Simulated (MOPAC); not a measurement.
**ZnGaAsSe at PM7: moving one setting at a time**

Which settings matter? One reference run, then one change at a time; some changes are unwise on purpose.

Program: MOPAC 23.2.5. Level of theory: PM7, atoms fixed, no spin polarisation. These are calculated values, not measurements.

## Step 1: Starting point

The structure is trigonal, space group R3m (No. 160). The conventional cell has a = 4.003 Å, b = 4.003 Å, c = 19.700 Å, α = 90.00°, β = 90.00°, γ = 120.00°. Zn (site symmetry 3m) has 1 As at 2.43 Å and 3 Se at 2.48 Å as nearest neighbours. Ga (site symmetry 3m) is surrounded by 3 As at 2.44 Å and 1 Se at 2.47 Å. Around As (site symmetry 3m) lie 1 Zn at 2.43 Å and 3 Ga at 2.44 Å. Se (site symmetry 3m) has 1 Ga at 2.47 Å and 3 Zn at 2.48 Å as nearest neighbours.

Coordinates:

```cif
data_structure
_symmetry_space_group_name_H-M 'P 1'
_symmetry_Int_Tables_number 1
_cell_length_a 6.9616
_cell_length_b 6.9616
_cell_length_c 6.9616
_cell_angle_alpha 33.419
_cell_angle_beta 33.419
_cell_angle_gamma 33.419
_cell_volume 91.13
loop_
_atom_site_label
_atom_site_type_symbol
_atom_site_fract_x
_atom_site_fract_y
_atom_site_fract_z
_atom_site_occupancy
Zn1 Zn 0.00223 0.00223 0.00223 1
Ga1 Ga 0.49831 0.49831 0.49831 1
As1 As 0.12556 0.12556 0.12556 1
Se1 Se 0.62391 0.62391 0.62391 1
```

The structure type (database structure) is imposed and need not be the compound's stable one.

## Step 2: The reference run

The gap of PM6 and PM7 is a difference of Hartree-Fock-like orbital energies, with no screening; it often comes out too large, and it hangs on the parameters.

run.mop reads:

```
PM7 1SCF GRADIENTS AUX(PRECISION=6) THREADS=1
crystal as a cluster of 3x3x1 conventional cells

Zn 2.001571 1 1.155607 1 -13.089467 1
Ga 2.001571 1 1.155607 1 -3.316735 1
As 2.001571 1 1.155607 1 -10.659906 1
Se 2.001571 1 1.155607 1 -0.842332 1
Zn 0.000000 1 4.622429 1 -13.089467 1
Ga -0.000000 1 4.622429 1 -3.316735 1
As 0.000000 1 4.622429 1 -10.659906 1
Se -0.000000 1 4.622429 1 -0.842332 1
Zn 0.000000 1 2.311215 1 -6.522770 1
Ga 0.000000 1 2.311215 1 -16.450128 1
As 0.000000 1 2.311215 1 -4.093210 1
Se 0.000000 1 2.311215 1 -13.975725 1
Zn 0.000000 1 0.000000 1 -19.656163 1
Ga 0.000000 1 0.000000 1 -9.883431 1
As -0.000000 1 0.000000 1 -17.226603 1
Se 0.000000 1 0.000000 1 -7.409029 1
Zn -2.001571 1 8.089251 1 -13.089467 1
Ga -2.001571 1 8.089251 1 -3.316735 1
As -2.001571 1 8.089251 1 -10.659906 1
Se -2.001571 1 8.089251 1 -0.842332 1
Zn -2.001571 1 5.778037 1 -6.522770 1
Ga -2.001571 1 5.778037 1 -16.450128 1
As -2.001571 1 5.778037 1 -4.093210 1
Se -2.001571 1 5.778037 1 -13.975725 1
Zn -2.001571 1 3.466822 1 -19.656163 1
Ga -2.001571 1 3.466822 1 -9.883431 1
As -2.001571 1 3.466822 1 -17.226603 1
Se -2.001571 1 3.466822 1 -7.409029 1
Zn -4.003141 1 9.244859 1 -6.522770 1
Ga -4.003141 1 9.244859 1 -16.450128 1
As -4.003141 1 9.244859 1 -4.093210 1
Se -4.003141 1 9.244859 1 -13.975725 1
Zn -4.003141 1 6.933644 1 -19.656163 1
Ga -4.003141 1 6.933644 1 -9.883431 1
As -4.003141 1 6.933644 1 -17.226603 1
Se -4.003141 1 6.933644 1 -7.409029 1
Zn 6.004712 1 1.155607 1 -13.089467 1
Ga 6.004712 1 1.155607 1 -3.316735 1
As 6.004712 1 1.155607 1 -10.659906 1
Se 6.004712 1 1.155607 1 -0.842332 1
Zn 4.003141 1 4.622429 1 -13.089467 1
Ga 4.003141 1 4.622429 1 -3.316735 1
As 4.003141 1 4.622429 1 -10.659906 1
Se 4.003141 1 4.622429 1 -0.842332 1
Zn 4.003141 1 2.311215 1 -6.522770 1
Ga 4.003141 1 2.311215 1 -16.450128 1
As 4.003141 1 2.311215 1 -4.093210 1
Se 4.003141 1 2.311215 1 -13.975725 1
Zn 4.003141 1 0.000000 1 -19.656163 1
Ga 4.003141 1 0.000000 1 -9.883431 1
As 4.003141 1 0.000000 1 -17.226603 1
Se 4.003141 1 0.000000 1 -7.409029 1
Zn 2.001571 1 8.089251 1 -13.089467 1
Ga 2.001571 1 8.089251 1 -3.316735 1
As 2.001571 1 8.089251 1 -10.659906 1
Se 2.001571 1 8.089251 1 -0.842332 1
Zn 2.001571 1 5.778037 1 -6.522770 1
Ga 2.001571 1 5.778037 1 -16.450128 1
As 2.001571 1 5.778037 1 -4.093210 1
Se 2.001571 1 5.778037 1 -13.975725 1
Zn 2.001571 1 3.466822 1 -19.656163 1
Ga 2.001571 1 3.466822 1 -9.883431 1
As 2.001571 1 3.466822 1 -17.226603 1
Se 2.001571 1 3.466822 1 -7.409029 1
Zn 0.000000 1 9.244859 1 -6.522770 1
Ga 0.000000 1 9.244859 1 -16.450128 1
As 0.000000 1 9.244859 1 -4.093210 1
Se 0.000000 1 9.244859 1 -13.975725 1
Zn 0.000000 1 6.933644 1 -19.656163 1
Ga -0.000000 1 6.933644 1 -9.883431 1
As 0.000000 1 6.933644 1 -17.226603 1
Se -0.000000 1 6.933644 1 -7.409029 1
Zn 10.007853 1 1.155607 1 -13.089467 1
Ga 10.007853 1 1.155607 1 -3.316735 1
As 10.007853 1 1.155607 1 -10.659906 1
Se 10.007853 1 1.155607 1 -0.842332 1
Zn 8.006282 1 4.622429 1 -13.089467 1
Ga 8.006282 1 4.622429 1 -3.316735 1
As 8.006282 1 4.622429 1 -10.659906 1
Se 8.006282 1 4.622429 1 -0.842332 1
Zn 8.006282 1 2.311215 1 -6.522770 1
Ga 8.006282 1 2.311215 1 -16.450128 1
As 8.006282 1 2.311215 1 -4.093210 1
Se 8.006282 1 2.311215 1 -13.975725 1
Zn 8.006282 1 0.000000 1 -19.656163 1
Ga 8.006282 1 0.000000 1 -9.883431 1
As 8.006282 1 0.000000 1 -17.226603 1
Se 8.006282 1 0.000000 1 -7.409029 1
Zn 6.004712 1 8.089251 1 -13.089467 1
Ga 6.004712 1 8.089251 1 -3.316735 1
As 6.004712 1 8.089251 1 -10.659906 1
Se 6.004712 1 8.089251 1 -0.842332 1
Zn 6.004712 1 5.778037 1 -6.522770 1
Ga 6.004712 1 5.778037 1 -16.450128 1
As 6.004712 1 5.778037 1 -4.093210 1
Se 6.004712 1 5.778037 1 -13.975725 1
Zn 6.004712 1 3.466822 1 -19.656163 1
Ga 6.004712 1 3.466822 1 -9.883431 1
As 6.004712 1 3.466822 1 -17.226603 1
Se 6.004712 1 3.466822 1 -7.409029 1
Zn 4.003141 1 9.244859 1 -6.522770 1
Ga 4.003141 1 9.244859 1 -16.450128 1
As 4.003141 1 9.244859 1 -4.093210 1
Se 4.003141 1 9.244859 1 -13.975725 1
Zn 4.003141 1 6.933644 1 -19.656163 1
Ga 4.003141 1 6.933644 1 -9.883431 1
As 4.003141 1 6.933644 1 -17.226603 1
Se 4.003141 1 6.933644 1 -7.409029 1
Tv -6.004712 1 10.400466 1 0.000000 1
Tv 12.009424 1 0.000000 1 0.000000 1
Tv 0.000000 1 0.000000 1 -19.700089 1
```

Started as:

```console
$ mopac run.mop
```

Standard output, shortened:

```text
[...]
           Empirical Formula: Zn27 Ga27 As27 Se27  =   108 atoms
[...]
     SCF FIELD WAS ACHIEVED
[...]
                                                       MOPAC v23.2.5 Linux
          FINAL HEAT OF FORMATION =       1694.08156 KCAL/MOL =    7088.03723 KJ/MOL
          H.o.F. per unit cell    =         62.74376 KCAL, for 27 unit cells, unit cell = Zn1 Ga1 As1 Se1
          GRADIENT NORM           =       2116.94895          =       203.70352 PER ATOM
          IONIZATION POTENTIAL    =          7.674704 EV
          HOMO LUMO ENERGIES (EV) =         -7.675 -5.051
          NO. OF FILLED LEVELS    =        216
          MOLECULAR WEIGHT        =       7802.9082         POINT GROUP:  C1
          VOLUME OF UNIT CELL     =       2460.612 CUBIC ANGSTROMS
          DENSITY                 =          5.266 GRAMS/CC
                              A   =         12.009 ANGSTROMS
                              B   =         12.009 ANGSTROMS
                              C   =         19.700 ANGSTROMS
[...]
                             CARTESIAN COORDINATES
   1   Zn        2.001571000     1.155607000   -13.089467000
   2   Ga        2.001571000     1.155607000    -3.316735000
   3   As        2.001571000     1.155607000   -10.659906000
   4   Se        2.001571000     1.155607000    -0.842332000
   5   Zn        0.000000000     4.622429000   -13.089467000
   6   Ga       -0.000000000     4.622429000    -3.316735000
   7   As        0.000000000     4.622429000   -10.659906000
   8   Se       -0.000000000     4.622429000    -0.842332000
   9   Zn        0.000000000     2.311215000    -6.522770000
  10   Ga        0.000000000     2.311215000   -16.450128000
  11   As        0.000000000     2.311215000    -4.093210000
  12   Se        0.000000000     2.311215000   -13.975725000
  13   Zn        0.000000000     0.000000000   -19.656163000
[...]
              NET ATOMIC CHARGES AND DIPOLE CONTRIBUTIONS
  ATOM NO.   TYPE          CHARGE      No. of ELECS.   s-Pop       p-Pop       d-Pop
    1         Zn           0.752098        1.2479     0.95307     0.29483
    2         Ga           0.108958        2.8910     1.05872     1.83232
    3         As          -0.081587        5.0816     1.47804     3.45210     0.15145
    4         Se          -0.779378        6.7794     1.91332     4.86606
    5         Zn           0.752094        1.2479     0.95307     0.29483
    6         Ga           0.108908        2.8911     1.05871     1.83238
    7         As          -0.081677        5.0817     1.47795     3.45224     0.15148
    8         Se          -0.779436        6.7794     1.91331     4.86612
    9         Zn           0.752097        1.2479     0.95307     0.29483
   10         Ga           0.108841        2.8912     1.05870     1.83246
   11         As          -0.081602        5.0816     1.47800     3.45214     0.15146
   12         Se          -0.779407        6.7794     1.91332     4.86609
[...]
 * JOB ENDED NORMALLY *
[...]
```

It took 54 s on 1 thread of Arm Neoverse V2, shared host; peak memory 0.07 GiB.

Gap 2.62 eV. The 108 atoms of the cluster fold only a few k-points onto the zone centre, so gap and energy may not be converged in the cluster's size.

## Step 3: Change: method = AM1

Edit run.mop of step 2 so:

```diff
@@ -1,2 +1,2 @@
-PM7 1SCF GRADIENTS AUX(PRECISION=6) THREADS=1
+AM1 1SCF GRADIENTS AUX(PRECISION=6) THREADS=1
 crystal as a cluster of 3x3x1 conventional cells
```

Started as:

```console
$ mopac run.mop
```

Standard output, shortened:

```text
[...]
           Empirical Formula: Zn27 Ga27 As27 Se27  =   108 atoms
[...]
     SCF FIELD WAS ACHIEVED
[...]
                                                       MOPAC v23.2.5 Linux
          FINAL HEAT OF FORMATION =      -2529.02134 KCAL/MOL =  -10581.42529 KJ/MOL
          H.o.F. per unit cell    =        -93.66746 KCAL, for 27 unit cells, unit cell = Zn1 Ga1 As1 Se1
          GRADIENT NORM           =        214.60741          =       20.65061 PER ATOM
          IONIZATION POTENTIAL    =          9.590347 EV
          HOMO LUMO ENERGIES (EV) =         -9.590 -6.235
          NO. OF FILLED LEVELS    =        216
          MOLECULAR WEIGHT        =       7802.9082         POINT GROUP:  C1
          VOLUME OF UNIT CELL     =       2460.612 CUBIC ANGSTROMS
          DENSITY                 =          5.266 GRAMS/CC
                              A   =         12.009 ANGSTROMS
                              B   =         12.009 ANGSTROMS
                              C   =         19.700 ANGSTROMS
[...]
              NET ATOMIC CHARGES AND DIPOLE CONTRIBUTIONS
  ATOM NO.   TYPE          CHARGE      No. of ELECS.   s-Pop       p-Pop
    1         Zn           0.636675        1.3633     0.57085     0.79248
    2         Ga          -0.078866        3.0789     0.07336     3.00550
    3         As           0.193614        4.8064     1.71932     3.08706
    4         Se          -0.749783        6.7498     1.89930     4.85048
    5         Zn           0.636621        1.3634     0.57103     0.79235
    6         Ga          -0.080242        3.0802     0.07317     3.00708
    7         As           0.192614        4.8074     1.71910     3.08829
    8         Se          -0.751002        6.7510     1.89928     4.85172
    9         Zn           0.636888        1.3631     0.57076     0.79235
   10         Ga          -0.081692        3.0817     0.07298     3.00872
   11         As           0.192899        4.8071     1.71924     3.08786
   12         Se          -0.750703        6.7507     1.89925     4.85145
[...]
 * JOB ENDED NORMALLY *
[...]
```

It took 12 s on 1 thread of Arm Neoverse V2, shared host; peak memory 0.037 GiB.

Totals of another method or basis aren't compared here.

## Step 4: Change: method = RM1

Edit run.mop of step 3 so:

```diff
@@ -1,2 +1,2 @@
-AM1 1SCF GRADIENTS AUX(PRECISION=6) THREADS=1
+RM1 1SCF GRADIENTS AUX(PRECISION=6) THREADS=1
 crystal as a cluster of 3x3x1 conventional cells
```

Started as:

```console
$ mopac run.mop
```

Standard output:

```text
[... start of the log left out ...]
   102        Ga          4.0031      9.2449    -16.4501
   103        As          4.0031      9.2449     -4.0932
   104        Se          4.0031      9.2449    -13.9757
   105        Zn          4.0031      6.9336    -19.6562
   106        Ga          4.0031      6.9336     -9.8834
   107        As          4.0031      6.9336    -17.2266
   108        Se          4.0031      6.9336     -7.4090

 DATA ARE NOT AVAILABLE FOR ELEMENT NO. 30
 DATA ARE NOT AVAILABLE FOR ELEMENT NO. 31
 DATA ARE NOT AVAILABLE FOR ELEMENT NO. 33
 DATA ARE NOT AVAILABLE FOR ELEMENT NO. 34

          SOME ELEMENTS HAVE BEEN SPECIFIED FOR WHICH
          NO PARAMETERS ARE AVAILABLE.  CALCULATION STOPPED.

          Parameters for some elements are missing

           Empirical Formula: Zn27 Ga27 As27 Se27  =   108 atoms

 ******************************************************************************
 *                                                                            *
 *     Error and normal termination messages reported in this calculation     *
 *                                                                            *
 * Parameters for some elements are missing                                   *
 * JOB ENDED NORMALLY                                                         *
 *                                                                            *
 ******************************************************************************

 TOTAL JOB TIME:             0.01 SECONDS

 == MOPAC DONE ==
```

Wall time 0.04 s (1 thread of Arm Neoverse V2, shared host); peak memory 0.013 GiB.

The program refused the job: «Parameters for some elements are missing».

(Continued in part 2 of 2.)
